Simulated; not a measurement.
AlNi₂: how the energy converges with the cutoff

AlNi₂, P1, a = 3.884 Å, b = 3.904 Å, c = 4.801 Å, α, β, γ = 91.4°, 88.8°, 119.7°. The program: PBE, PAW, cutoff varied, Γ-centred 8×8×6 mesh on 6 atoms, Gaussian smearing 0.10 eV; no spin polarisation. Single points at one geometry with displaced atoms, the cutoff alone changed; ΔE is the energy at zero smearing over the run at 600 eV. The runs up to 350 eV lie under the cutoff recommended for these PAW datasets.

```
cutoff (eV)  ΔE (meV/atom)
        200       10186.86
        250        1672.77
        300         215.69
        350          16.41
        420              ?
```

**Question.** Assume ΔE falls exponentially with the cutoff, fit y = ln ΔE against x, the cutoff in eV, to the other rows, and predict the missing value.

**Answer.** y = 9.229, 7.422, 5.374, 2.798. Means x = 275.0, y = 6.2058; Σ(Δx)² = 12500, ΣΔxΔy = -533.5; the slope is their ratio. y = 17.94 − 0.04268 x, a factor of ten per 54 eV. At 420 eV this gives ΔE = 1.01 meV/atom. The run gave 1.60, a ratio of 0.63. Between neighbouring rows the decay runs from a factor of ten per 45 eV to one per 69 eV, so one exponential is only a rough guide.

Cost: 6 runs of about 3.8 core-minutes in all, on Intel Xeon Processor @ 2.70GHz (shared hosts).